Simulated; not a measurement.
## Sensitivity of the gradients in LiCaAlF₆ to the input

Cell: a COD entry.

Space group P-31c (No. 163); a = 4.9960, c = 9.6360 Å, γ = 120.00°.

| site | Wyckoff | site symmetry | x | y | z |
| --- | --- | --- | --- | --- | --- |
| Li | 2c | 3.2 | 0.3333 | 0.6667 | 0.2500 |
| Ca | 2b | -3.. | 0.0000 | 0.0000 | 0.0000 |
| Al | 2d | 3.2 | 0.6667 | 0.3333 | 0.2500 |
| F | 12i | 1 | 0.3755 | 0.0319 | 0.1438 |

One atom of each set is listed.

Reference run. The numbers come from a DFT calculation (PBE, plane waves and PAW, scalar-relativistic, 420 eV cutoff, Γ-centred 5×5×2 k-points, Fermi–Dirac smearing 0.02 eV).

(1) The input is changed as follows: `hamiltonian.dispersion`: not typed → d3bj; `scf.occupations.width`: 0.02 → not typed; `scf.occupations.method`: fermi_dirac → tetrahedron_uncorrected. What happens to V_zz (10²¹ V/m²) and η?

Results:

(1) 

```
site  V_zz reference  η reference  V_zz changed  η changed
  Ca           -1.20         0.00         -1.20       0.00
  Al            0.11         0.00          0.11       0.00
   F            6.10         0.51          6.10       0.51
```

All printed values agree. Sites with |V_zz| of 0.02 or less aren't listed. The dispersion term itself leaves the density as it is. The gap of 8.0 eV is far wider than the smearing, so the levels stay full or empty whatever the smearing's form; with a small gap this would fail. SCF iterations: 7 and 6. New warnings: band table not solved further.

On the reference run: At this cell the principal stresses reach 5 GPa in size with PBE, which can matter for small gradients. The largest force is 0.4 eV/Å, so the atoms aren't at the calculated equilibrium and relaxing them would move these values.

Timing: of two timed runs behind this (inputs of 18 atoms), the shorter took 11 s of wall time and the longer 14 s, on one thread of Arm Neoverse V2. Launch command: `dft run input.yaml --threads 1 --pin off --max-ram 2560MiB --backend cpu --events-out ev --progress --plain --runs-dir out`. The hosts were shared, and the program was a development build.
